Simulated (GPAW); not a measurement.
## H2W4S9: single point with PBEsol

The system is H2W4S9, a slab with vacuum.

```
S W H
1.0
     6.31600    0.00000    0.00000
    -3.15800    5.46982    0.00000
     0.00000    0.00000   23.15676
S W H
9 4 2
Direct
  0.66667 0.33333 0.35886
  0.66667 0.83333 0.35886
  0.16667 0.33333 0.35886
  0.16667 0.83333 0.35886
  0.66667 0.33333 0.49404
  0.66667 0.83333 0.49404
  0.16667 0.33333 0.49404
  0.16667 0.83333 0.49404
  0.65606 0.50289 0.59739
  0.33333 0.16667 0.42726
  0.33333 0.66667 0.42726
  0.83333 0.16667 0.42726
  0.83333 0.66667 0.42726
  0.50000 0.50000 0.64114
  0.50000 0.50000 0.55363
```

The cell isn't the ideal one: H2S (upright) over a hollow site of the (0 0 1) slab of WS2, cut from the database cell, not relaxed.

- Program: GPAW 26.7.0
- Task: single point
- Functional: PBEsol
- Potentials or basis: PAW data sets generated in the run's folder for this functional
- Cutoff: 450 eV
- Basis: pw
- k mesh: 5 × 5 × 1
- Occupations: fermi-dirac, width 0.05 eV
- Spin: no spin polarisation

```json
{
 "Largest force": "1.957 eV/Å",
 "Band gap on the k mesh": "1.98 eV, indirect (least direct gap 2.21 eV)",
 "Dipole across the slab": "0.04 e·Å",
 "Ionisation potential of the upper face": "5.47 eV",
 "Electron affinity of the upper face": "3.49 eV",
 "Work function of the upper face": "4.51 eV",
 "Work function of the lower face": "4.70 eV"
}
```

Forces on the atoms (eV/Å):
```
S    0.009 -0.007  0.309
S    0.002  0.003  0.343
S    0.008 -0.003  0.364
S    0.001  0.001  0.343
W    0.094  0.041 -0.581
W    0.019  0.061 -0.706
W   -0.111  0.006 -0.864
W   -0.031 -0.019 -0.666
S    0.724 -0.495 -1.003
S   -0.076  0.413 -0.070
S   -0.113 -0.038  0.275
S    0.001 -0.007  0.290
S   -1.504 -0.182  1.239
H    0.590  0.272 -0.526
H    0.387 -0.047  1.254
```

Levels at points of the mesh, in eV from the valence-band top:
| k point | band 54 | band 55 | band 56 | band 57 | band 58 | band 59 |
| --- | --- | --- | --- | --- | --- | --- |
| (0.00, 0.00, 0.00) | -0.99 | -0.32 | 0.00 | 2.80 | 2.81 | 2.84 |

Run time: 6.1 min on 1 thread of Intel(R) Xeon(R) 6975P-C (Granite Rapids), on a shared host, peak memory 0.84 GiB.

Caveat: the Fermi level lies in a gap; these data sets are soft for forces on short bonds; spin-orbit coupling is left out, which moves the levels of the heavy elements.
